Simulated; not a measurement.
## Elastic constants of MoS₂ (R3m), step by step

```
Mo S
1.0
     1.59257    0.91947    6.49702
    -1.59257    0.91947    6.49702
     0.00000   -1.83894    6.49702
Mo S
1 2
Direct
  0.00011 0.00011 0.00011
  0.25381 0.25381 0.25381
  0.41309 0.41309 0.41309
```

Level of theory, where no other is named: r²SCAN, all-electron LAPW, scalar-relativistic. k mesh 8×8×8, fixed occupations, basis error target 1 meV/atom. The cell was relaxed by PAW under this functional, which moved its volume by +7 % from the database entry's.

The cell is trigonal and carries a residual pressure of 0.02 GPa at this level. Each strain component that symmetry leaves independent is applied at ±0.005, the ions relax wherever a strain frees them, and the stress (tension positive, GPa) is read. Shears are engineering strains, γ = 2ε.

```
strain    size      σxx      σyy      σzz      σyz     σxz     σxy
    xx  -0.005  -1.1271  -0.3076  -0.0430  -0.0082  0.0000  0.0000
    xx  +0.005   1.0447   0.2658   0.0126   0.0079  0.0000  0.0000
    zz  -0.005  -0.0501  -0.0501  -0.1112   0.0000  0.0000  0.0000
    zz  +0.005   0.0056   0.0056   0.0712   0.0000  0.0000  0.0000
    yz  -0.005  -0.0289  -0.0124  -0.0162  -0.0337  0.0000  0.0000
    yz  +0.005  -0.0129  -0.0284  -0.0162   0.0360  0.0000  0.0000
```

A central difference gives one constant, for example C11 ≈ (1.0447 − (-1.1271))/(0.01) = 217.2 GPa; the program then imposes the crystal's symmetry on the whole matrix.

Question: What are the independent elastic constants?

Answer: C11 = 217.2, C12 = 57.3, C13 = 5.6, C14 = 1.6, C33 = 18.2, C44 = 7.0 GPa.

Question: Is the crystal stable against homogeneous strain?

Answer: The least eigenvalue of the 6×6 matrix is 6.9 GPa, so yes.

Question: What moduli does a random aggregate of grains have?

Answer: Voigt and Reuss bounds: B from 17.1 to 65.5 and G from 12.7 to 44.4 GPa; their means are B = 41.3 and G = 28.6 GPa. Then E = 9BG/(3B + G) = 69.6 GPa, ν = (3B − 2G)/(6B + 2G) = 0.219 and B/G = 1.45, on the brittle side of Pugh's 1.75 (a rule of thumb, made for metals; it doesn't predict ductility here).

Question: With the density of 4.656 g/cm³, how fast does sound travel, and what Debye temperature follows?

Answer: 

```tsv
direction	slow (m/s)	middle (m/s)	fast (m/s)
x	1220	4144	6829
y	1222	4143	6830
z	1223	1223	1979
```

The mean of v⁻³ over directions and branches gives v_m = 1939 m/s and θ_D = (ħ/k_B) v_m (6π²n)^(1/3) = 216 K, n being atoms per volume. Young's modulus spans 17 to 201 GPa over directions, and the universal anisotropy index is 15.26.

Question: How far do the constants move if PAW replaces LAPW in the same cell?

Answer: 

```json
{"constant": "C11", "LAPW (GPa)": "217.2", "PAW (GPa)": "216.9", "difference": "-0.3"}
{"constant": "C12", "LAPW (GPa)": "57.3", "PAW (GPa)": "57.4", "difference": "0.1"}
{"constant": "C13", "LAPW (GPa)": "5.6", "PAW (GPa)": "5.6", "difference": "0.0"}
{"constant": "C14", "LAPW (GPa)": "1.6", "PAW (GPa)": "1.6", "difference": "0.0"}
{"constant": "C33", "LAPW (GPa)": "18.2", "PAW (GPa)": "18.0", "difference": "-0.2"}
{"constant": "C44", "LAPW (GPa)": "7.0", "PAW (GPa)": "6.9", "difference": "-0.1"}
```

Limits of these numbers: no dispersion correction, so the spacing and stiffness between layers or molecules are poor; constants at zero field, no piezoelectric stiffening; the frozen-core PAW files of the compared runs were fitted under PBE, their cores solved anew for this functional.

Of two timed runs behind this (r2SCAN elastic-constant; inputs of 3 atoms), the shorter took 6.7 min of wall time and the longer 30 min, on 2 threads of Arm Neoverse V1. Launch command: `dft run input.yaml --threads 2 --pin off --max-ram 5120MiB --backend cpu --events-out ev --progress --plain --runs-dir out`. The hosts were shared with other jobs. The program was a development build.
